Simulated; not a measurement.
Runs of the program on CuO (Tenorite). Symmetry: C2/c, No. 15, monoclinic system. The conventional cell has a = 4.684 Å, b = 3.423 Å, c = 5.129 Å, α = 90.00°, β = 99.54°, γ = 90.00°. Cu (site symmetry -1) has 4 O at 1.95 to 1.96 Å as nearest neighbours. O (site symmetry 2) has 4 Cu at 1.95 to 1.96 Å as nearest neighbours.

```csv
task,level,U,cell,k mesh,cutoff (eV),smearing,points for each segment of the path,hubbard projectors,double counting,gap on the mesh (eV),pressure (GPa),largest force (eV/Å)
relaxation of cell and atoms,exchange-only PBE,-,relaxed,10 × 10 × 5,420,fermi-dirac 0.05 eV,-,-,-,-,0.0,-
band structure,BPBE,-,as given,10 × 10 × 5,420,fermi-dirac 0.05 eV,14,-,-,none,(a),(b)
band structure,r2SCAN+U,Cu d U = 5.3 eV,as given,10 × 10 × 5,500,fermi-dirac 0.05 eV,14,ortho-atomic (the default),fll (the default),none,1.0,0.16
phonons,LDA,-,as given,7 × 7 × 4,420,fermi-dirac 0.05 eV,-,-,-,none,-,-
single point,PBE,-,as given,10 × 10 × 5,420,gaussian 0.013 eV,-,-,-,none,5.7,0.26
```

Alike in all rows: potentials or basis built-in PAW; no spin polarisation.

Q: Estimate the missing entries.

A: (a) 5.2; (b) 0.27.

Caveats: the run has no spin polarisation; the PAW data sets come from PBE, with cores solved anew for the run's functional, which leaves a small shift of forces and pressure (some runs); semilocal functionals often make such compounds metallic where correlation or magnetic order opens a gap, which also shifts bond lengths (some runs); the potentials were made for another functional, which shifts forces and pressure (some runs); the plane-wave basis is chosen anew once the cell has moved, so the energies of steps on either side of that aren't comparable (some runs).

A k mesh can miss the band edges.

A gap of «none» marks a metal or a gap under the smearing width.

Not every run made on this cell is shown here.

Run times: 5 timed runs behind this took 8.2 s to 1.8 min of wall time each (median 28 s), on 2 threads of Arm Neoverse V1 or Intel Xeon at 2.5 GHz (Skylake/Cascade Lake). For example: PBE single point (4 atoms), 8.2 s; BPBE band structure (4 atoms), 23 s; r2SCAN+U band structure (4 atoms), 28 s; LDA phonon run, 76 s. Launch command of the longest: `dft run input.yaml --threads 2 --pin off --max-ram 5120MiB --backend cpu --events-out ev --progress --plain --runs-dir out`. This isn't a like-for-like benchmark. The hosts were shared, so the times are rough. The program was a development build.
